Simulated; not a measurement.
Point defect: Tl on a Si site in Si

All numbers below come from DFT r2SCAN, scalar-relativistic, plane waves, PAW. Run with 500 eV cutoff, 2×2×2 k-mesh, shifted by half a step, Gaussian smearing of 0.01 eV, collinear spin in charge 0 alone.

Host crystal, relaxed:

```xyz
2
Lattice="0.0000 2.7219 2.7219 2.7219 0.0000 2.7219 2.7219 2.7219 0.0000" Properties=species:S:1:pos:R:3 pbc="T T T"
Si    4.0828    4.0828    4.0828
Si    2.7219    2.7219    2.7219
```

Supercell of 32 atoms, rows in host cell vectors: 1 -3 1; 1 1 -3; 1 1 1. Atoms relax at the host's cell from a start displaced at random by 0.06 Å near the defect, so other minima may exist. The cell is small, so energies carry finite-size errors of tenths of an eV. The host's Kohn–Sham gap is 0.77 eV. Atoms are taken from and returned to the elements' standard states. Charged cells are corrected for image charges with the computed static dielectric tensor (mean 11.7) and aligned with the host's potential at far atoms (alignment terms reach 0.39 eV; the program doubts the alignment in some charges, where it is up to 0.39 eV). No band-filling term is added, and the Fermi level counts from the host's valence band top.

With moments and this functional the run may sit in a state above the lowest one. Spin-orbit coupling is left out, which matters for the bands and energies of heavy elements. Starting moments were lost in some runs.

Defect: Tl on a Si site set at (0.750, 0.750, 0.750) of the host cell. Before relaxation its nearest neighbours are 4 Si at 2.36 Å.

| charge | E_f at the valence band top (eV) | over the neutral state (eV) | moment (μB) | largest move (Å) | atoms near the site |
| --- | --- | --- | --- | --- | --- |
| 0 | 2.38 | 0.00 | 0.00 | 0.20 | 3 Si at 2.55 Å, 1 Si at 2.56 Å |
| -1 | 2.35 | -0.03 | 0.00 | 0.17 | 4 Si at 2.52 Å |

Among the charges computed the stable one is -1 at the valence band top and stays so across the gap. In charge 0 the extra carrier would gain by moving to a band edge of the host, so it isn't bound in the gap. In charge 0 the cell has partly filled bands: a level of the defect may be part filled, the carrier may sit in the host's bands, or levels may cross between the k points, so transitions that involve it are doubtful. Without the alignment that the program doubts, the level (0/-1) would lie at 0.36 eV, inside the gap, so these runs don't decide whether the defect changes charge there.

Cost: 3 runs of about 79 core-minutes in all, on AMD EPYC (Zen 3) (shared hosts).